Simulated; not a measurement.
The system is NbRu.

```
Ru Nb
1.0
     3.00000    0.00000    0.00000
     0.00000    3.00000    0.00000
     0.00000    0.00000    3.38000
Ru Nb
1 1
Direct
  0.50000 0.50000 0.50000
  0.00000 0.00000 0.00000
```

Base run:

```yaml
Program: an electronic-structure code
Functional: r2SCAN
Potentials_or_basis: built-in PAW
Cutoff: "500 eV (not typed: the program's choice for these potentials)"
k_mesh: 9 × 9 × 8
Occupations: fermi-dirac, width 0.05 eV
Spin: no spin polarisation
```

Its results: band gap on the k mesh none (metal or under the smearing width); pressure 9.8 GPa.

Task: After a change of settings the same cell gave: band gap on the k mesh none (metal or under the smearing width); pressure -0.4 GPa. Which change was it?
A. functional from r2SCAN to RPBE; cutoff from 500 eV (not typed: the program's choice for these potentials) to 420 eV (not typed: the program's choice for these potentials)
B. functional from r2SCAN to BLYP; cutoff from 500 eV (not typed: the program's choice for these potentials) to 420 eV (not typed: the program's choice for these potentials)
C. functional from r2SCAN to LDA; cutoff from 500 eV (not typed: the program's choice for these potentials) to 420 eV (not typed: the program's choice for these potentials)
D. functional from r2SCAN to revPBE; cutoff from 500 eV (not typed: the program's choice for these potentials) to 420 eV (not typed: the program's choice for these potentials)

Result: C.

Caveats: the PAW data sets come from PBE, with cores solved anew for the run's functional, which leaves a small shift of forces and pressure.

Runs at the PBE level aren't shown here.

Time and hardware: 6 timed runs behind this (inputs of 2 atoms) took 4.6 to 9.9 s of wall time each (median 4.9 s), on 2 threads of Intel Xeon at 2.5 GHz (Skylake/Cascade Lake). Among them: revPBE band structure, 4.6 s; BLYP band structure, 4.7 s; LDA band structure, 4.9 s; RPBE band structure, 5.2 s; r2SCAN band structure, 9.9 s. The times give a sense of scale, and aren't a controlled comparison. The hosts were shared with other jobs. The program was a development build.
